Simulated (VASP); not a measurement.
# AlCu3 (Fm-3m) in VASP: single point with PBE

Aim: the single point of AlCu3 with PBE.

Program: VASP 6.6.1. These are calculated values, not measurements. Logs are shortened: lines on timing, memory, paths and dates and some standing lists are left out, and cuts for length are marked.

## (1) The structure

It takes space group Fm-3m (No. 225, cubic). The conventional cell has a = 5.776 Å, b = 5.776 Å, c = 5.776 Å, α = 90.00°, β = 90.00°, γ = 90.00°. Al (site symmetry m-3m) has 8 Cu at 2.50 Å as nearest neighbours. Cu (site symmetry m-3m) is surrounded by 8 Cu at 2.50 Å. Cu (site symmetry -43m) is surrounded by 4 Al at 2.50 Å and 4 Cu at 2.50 Å.

The cell comes from a database or a generator and needn't be the stable form of this composition.

## (2) Single point, PBE

The input, INCAR:

```
  PREC = Accurate
  ENCUT = 520
  EDIFF = 1E-6
  ISMEAR = 0
  SIGMA = 0.1
  LREAL = F
  LASPH = T
  NELM = 100
  ALGO = Normal
  ISIF = 2
  LWAVE = F
  LCHARG = F
  GGA = PE
  NBANDS = 26
```

The input, KPOINTS:

```
Automatic mesh
0
Gamma
  6 6 6
```

The input, POSCAR:

```
AlCu3
1.0
    0.0000000000      2.8880109880      2.8880109880
    2.8880109880      0.0000000000      2.8880109880
    2.8880109880      2.8880109880      0.0000000000
Al Cu
1 3
Direct
    0.0000000000      0.0000000000      0.0000000000
    0.5000000000      0.5000000000      0.5000000000
    0.2500000000      0.2500000000      0.2500000000
    0.7500000000      0.7500000000      0.7500000000
```

Potentials or basis: VASP PAW PBE potentials, release 64 (Al, Cu).

On the command line:

```console
$ cat potpaw_PBE.64/Al/POTCAR potpaw_PBE.64/Cu/POTCAR > POTCAR
$ mpirun -np 1 vasp_std > vasp.out
```

OUTCAR:

```text
PREC = Accurate
   ENCUT = 520
   EDIFF = 1E-6
   ISMEAR = 0
   LREAL = F
   LASPH = T
   NELM = 100
   ISIF = 2
   GGA = PE

 ion  position               nearest neighbor table
   1  0.000  0.000  0.000-   4 2.50   4 2.50   4 2.50   3 2.50   4 2.50   3 2.50   3 2.50   3 2.50
                             2 2.89   2 2.89   2 2.89   2 2.89   2 2.89   2 2.89
   2  0.500  0.500  0.500-   3 2.50   3 2.50   3 2.50   3 2.50   4 2.50   4 2.50   4 2.50   4 2.50
                             1 2.89   1 2.89   1 2.89   1 2.89   1 2.89   1 2.89
   3  0.250  0.250  0.250-   1 2.50   1 2.50   1 2.50   1 2.50   2 2.50   2 2.50   2 2.50   2 2.50

   4  0.750  0.750  0.750-   2 2.50   2 2.50   2 2.50   1 2.50   2 2.50   1 2.50   1 2.50   1 2.50

  LATTYP: Found a face centered cubic cell.
 ALAT       =     5.7760219760

  Lattice vectors:

 A1 = (   0.0000000000,   2.8880109880,   2.8880109880)
 A2 = (   2.8880109880,   0.0000000000,   2.8880109880)
 A3 = (   2.8880109880,   2.8880109880,   0.0000000000)

Analysis of symmetry for initial positions (statically):
=====================================================================
 Subroutine PRICEL returns:
 Original cell was already a primitive cell.

 Routine SETGRP: Setting up the symmetry group for a
 face centered cubic supercell.

 Subroutine GETGRP returns: Found 48 space group operations
 (whereof 48 operations were pure point group operations)
 out of a pool of 48 trial point group operations.

The static configuration has the point symmetry O_h .

Analysis of symmetry for dynamics (positions and initial velocities):
=====================================================================
 Subroutine PRICEL returns:
 Original cell was already a primitive cell.

 Routine SETGRP: Setting up the symmetry group for a
 face centered cubic supercell.

 Subroutine GETGRP returns: Found 48 space group operations
 (whereof 48 operations were pure point group operations)
 out of a pool of 48 trial point group operations.

The dynamic configuration has the point symmetry O_h .

 Subroutine INISYM returns: Found 48 space group operations
 (whereof 48 operations are pure point group operations),
 and found     1 'primitive' translations

----------------------------------------------------------------------------------------

                                     Primitive cell

  volume of cell :      48.1755

  direct lattice vectors                    reciprocal lattice vectors
     0.000000000  2.888010988  2.888010988    -0.173129535  0.173129535  0.173129535
     2.888010988  0.000000000  2.888010988     0.173129535 -0.173129535  0.173129535
     2.888010988  2.888010988  0.000000000     0.173129535  0.173129535 -0.173129535

  length of vectors
     4.084264308  4.084264308  4.084264308     0.299869151  0.299869151  0.299869151

  position of ions in fractional coordinates (direct lattice)
     0.000000000  0.000000000  0.000000000
     0.500000000  0.500000000  0.500000000
     0.250000000  0.250000000  0.250000000
     0.750000000  0.750000000  0.750000000

  ion indices of the primitive-cell ions
   primitive index   ion index
                 1           1
                 2           2
                 3           3
                 4           4

----------------------------------------------------------------------------------------

 KPOINTS: Automatic mesh

Automatic generation of k-mesh.
 Grid dimensions read from file:
 generate k-points for:    6    6    6

 Generating k-lattice:

  Cartesian coordinates                     Fractional coordinates (reciprocal lattice)
    -0.028854923  0.028854923  0.028854923     0.166666667  0.000000000  0.000000000
     0.028854923 -0.028854923  0.028854923     0.000000000  0.166666667  0.000000000
     0.028854923  0.028854923 -0.028854923     0.000000000  0.000000000  0.166666667

  Length of vectors
     0.049978192  0.049978192  0.049978192

  Shift w.r.t. Gamma in fractional coordinates (k-lattice)
     0.000000000  0.000000000  0.000000000

 Subroutine IBZKPT returns following result:
 ===========================================

 Found     16 irreducible k-points:

 Following reciprocal coordinates:
            Coordinates               Weight
  0.000000  0.000000  0.000000      1.000000
  0.166667  0.000000  0.000000      8.000000
  0.333333  0.000000  0.000000      8.000000
  0.500000  0.000000  0.000000      4.000000
  0.166667  0.166667  0.000000      6.000000
  0.333333  0.166667  0.000000     24.000000
[... 8 lines left out ...]
 -0.333333  0.333333  0.166667     24.000000
 -0.333333  0.500000  0.166667     12.000000
   k-points           NKPTS =     16   k-points in BZ     NKDIM =     16   number of bands    NBANDS=     26
   number of dos      NEDOS =    301   number of ions     NIONS =      4
   total plane-waves  NPLWV =  27000
   dimension x,y,z NGX =    30 NGY =   30 NGZ =   30
   dimension x,y,z NGXF=    60 NGYF=   60 NGZF=   60
   ions per type =               1   3
   NGX,Y,Z   is equivalent  to a cutoff of  12.21, 12.21, 12.21 a.u.
   NGXF,Y,Z  is equivalent  to a cutoff of  24.42, 24.42, 24.42 a.u.
 SYSTEM =  unknown system
   PREC   = accura    normal or accurate (medium, high low for compatibility)
   ISTART =      0    job   : 0-new  1-cont  2-samecut
   ICHARG =      2    charge: 1-file 2-atom 10-const
   ISPIN  =      1    spin polarized calculation?
   LNONCOLLINEAR =      F non collinear calculations
   LSORBIT =      F    spin-orbit coupling
   LASPH  =      T    aspherical Exc in radial PAW
   ENCUT  =  520.0 eV  38.22 Ry    6.18 a.u.   7.59  7.59  7.59*2*pi/ulx,y,z
   NELM   =    100;   NELMIN=  2; NELMDL= -5     # of ELM steps
   EDIFF  = 0.1E-05   stopping-criterion for ELM
   LREAL  =      F    real-space projection
   EDIFFG = 0.1E-04   stopping-criterion for IOM
   NSW    =      0    number of steps for IOM
   IBRION =     -1    ionic relax: 0-MD 1-quasi-New 2-CG
   NFREE  =      0    steps in history (QN), initial steepest desc. (CG)
   ISIF   =      2    stress and relaxation
   ISYM   =      2    0-nonsym 1-usesym 2-fastsym
   POTIM  = 0.5000    time-step for ionic-motion
   TEBEG  =    0.0;   TEEND  =   0.0 temperature during run
   PSTRESS=    0.0 pullay stress
   NELECT =      36.0000    total number of electrons
   NUPDOWN=      -1.0000    fix difference up-down
   EMIN   =  10.00;   EMAX   =-10.00  energy-range for DOS
   EFERMI =   0.00;   METHOD = LEGACY
   ISMEAR =     0;   SIGMA  =   0.10  broadening in eV -4-tet -1-fermi 0-gaus
   EFERMI_NEDOS =   21; number of points for ismear=-14 and -15
   IALGO  =     38    algorithm
   IMIX   =      4    mixing-type and parameters
     AMIX     =   0.40;   BMIX     =  1.00
     AMIX_MAG =   1.60;   BMIX_MAG =  1.00
  volume/ion in A,a.u.               =      12.04        81.28
  Fermi-wavevector in a.u.,A,eV,Ry     =   1.485594  2.807366 30.027919  2.206990
  Thomas-Fermi vector in A             =   2.598986
   LORBIT       =      0    0 simple, 1 ext, 2 COOP (PROOUT), +10 PAW based schemes
   GGA     = PE    functional components
   LHFCALC =     F    Hartree Fock is set to
   AEXX    =    0.0000 exact exchange contribution
   IVDW    =     0    specifies the selected vdW correction
   LEPSILON=     F    determine dielectric tensor
   LRPA    =     F    only Hartree local field effects (RPA)
 non-spin polarized calculation
 Gauss-broadening in eV      SIGMA  =   0.10
  energy-cutoff  :      520.00
  volume of cell :       48.18
 maximum number of plane-waves:      1313
   NGX = 15   NGY = 15   NGZ = 15

 number of electron      35.9999973 magnetization

 Free energy of the ion-electron system (eV)
  ---------------------------------------------------
  ext. energy  EPLUGINS =         0.00000000
  ---------------------------------------------------
  free energy    TOTEN  =       -15.54779210 eV

  energy without entropy =      -15.54217831  energy(sigma->0) =      -15.54498520

 E-fermi :   8.7008     XC(G=0): -12.3259

 val. band max:        8.6769257328   @ k =  -0.1667   0.1667   0.0000
 cond. band min:       8.7732317248   @ k =  -0.1667   0.1667   0.0000
 fundamental gap:      0.0963059920
 Fermi energy:         8.7008399828

 k-point     1 :       0.0000    0.0000    0.0000
  band No.  band energies     occupation
      1      -1.9204      2.00000
      2       3.9690      2.00000
      3       3.9690      2.00000
      4       4.0549      2.00000
      5       4.0549      2.00000
      6       4.0549      2.00000
[... 18 lines left out ...]
     25      15.5497      0.00000
     26      15.5497      0.00000

 k-point     2 :       0.1667    0.0000    0.0000
  band No.  band energies     occupation
      1      -1.5369      2.00000
      2       3.9001      2.00000
      3       3.9308      2.00000
      4       3.9308      2.00000
      5       4.2531      2.00000
      6       4.2531      2.00000
[... 18 lines left out ...]
     25      15.1106      0.00000
     26      15.8332      0.00000

 k-point     3 :       0.3333    0.0000    0.0000
  band No.  band energies     occupation
      1      -0.4249      2.00000
      2       3.1106      2.00000
      3       4.0179      2.00000
      4       4.0179      2.00000
      5       4.5110      2.00000
      6       4.5110      2.00000
[... 18 lines left out ...]
     25      17.0055      0.00000
     26      18.0761      0.00000

 k-point     4 :       0.5000    0.0000    0.0000
  band No.  band energies     occupation
      1       1.0634      2.00000
      2       1.5318      2.00000
      3       4.1031      2.00000
      4       4.1031      2.00000
      5       4.5546      2.00000
      6       4.5990      2.00000
[... 18 lines left out ...]
     25      19.1101      0.00000
     26      21.0906      0.00000
[... 264 lines left out ...]
      1       0.4949      2.00000
      2       3.0350      2.00000
      3       3.7197      2.00000
      4       4.0889      2.00000
      5       4.3492      2.00000
      6       4.6520      2.00000
[... 18 lines left out ...]
     25      19.4720      0.00000
     26      19.5790      0.00000

 k-point    15 :      -0.3333    0.3333    0.1667
  band No.  band energies     occupation
      1       1.6945      2.00000
      2       2.3578      2.00000
      3       3.3890      2.00000
      4       3.9493      2.00000
      5       4.4621      2.00000
      6       4.6742      2.00000
[... 18 lines left out ...]
     25      19.1926      0.00000
     26      20.7212      0.00000

 k-point    16 :      -0.3333    0.5000    0.1667
  band No.  band energies     occupation
      1       2.0402      2.00000
      2       2.5639      2.00000
      3       3.3624      2.00000
      4       3.5042      2.00000
      5       4.6469      2.00000
      6       4.7284      2.00000
[... 18 lines left out ...]
     25      21.0010      0.00000
     26      21.9722      0.00000

------------------------ aborting loop because EDIFF is reached ----------------------------------------

  FORCE on cell =-STRESS in cart. coord.  units (eV):
  Direction    XX          YY          ZZ          XY          YZ          ZX
  --------------------------------------------------------------------------------------
  -------------------------------------------------------------------------------------
  Total        1.9550203      1.9550203      1.9550203     -0.0000000     -0.0000000      0.0000000
  in kB       65.0182586     65.0182586     65.0182586     -0.0000000     -0.0000000      0.0000000
  external PRESSURE =      65.0182586 kB  Pullay stress =       0.0000000 kB

 VOLUME and BASIS-vectors are now :
 -----------------------------------------------------------------------------
  energy-cutoff  :      520.00
  volume of cell :       48.18
      direct lattice vectors                 reciprocal lattice vectors
     0.000000000  2.888010988  2.888010988    -0.173129535  0.173129535  0.173129535
     2.888010988  0.000000000  2.888010988     0.173129535 -0.173129535  0.173129535
     2.888010988  2.888010988  0.000000000     0.173129535  0.173129535 -0.173129535

 POSITION                                       TOTAL-FORCE (eV/Angst)
 -----------------------------------------------------------------------------------
      0.00000      0.00000      0.00000         0.000000      0.000000     -0.000000
      2.88801      2.88801      2.88801         0.000000      0.000000      0.000000
      1.44401      1.44401      1.44401        -0.000000     -0.000000     -0.000000
      4.33202      4.33202      4.33202         0.000000      0.000000      0.000000
 -----------------------------------------------------------------------------------
    total drift:                                0.000000     -0.000000      0.000000

  FREE ENERGIE OF THE ION-ELECTRON SYSTEM (eV)
  ---------------------------------------------------
  free  energy   TOTEN  =       -15.5477921009 eV

  energy  without entropy=      -15.5421783071  energy(sigma->0) =      -15.54498520
```

Run time: 16 s. Hardware: 1 thread of AMD EPYC 9R45 (Zen 5), shared host; peak memory 0.14 GiB.

What came out:

| Property | Result |
| --- | --- |
| Free energy | -15.5478 eV |
| Pressure | 6.5 GPa |
| Band gap on the k mesh | none (metal or under the smearing width) |

Levels at points of the mesh, in eV from the Fermi level:
```csv
k point,band 15,band 16,band 17,band 18,band 19,band 20
"(0.00, 0.00, 0.00)",-2.51,-2.51,3.75,3.75,3.75,4.12
"(0.50, 0.00, 0.00)",-2.47,-2.47,-2.18,2.68,2.68,2.90
"(0.50, 0.50, 0.00)",-2.38,-2.34,-2.16,-2.16,-2.13,1.98
```
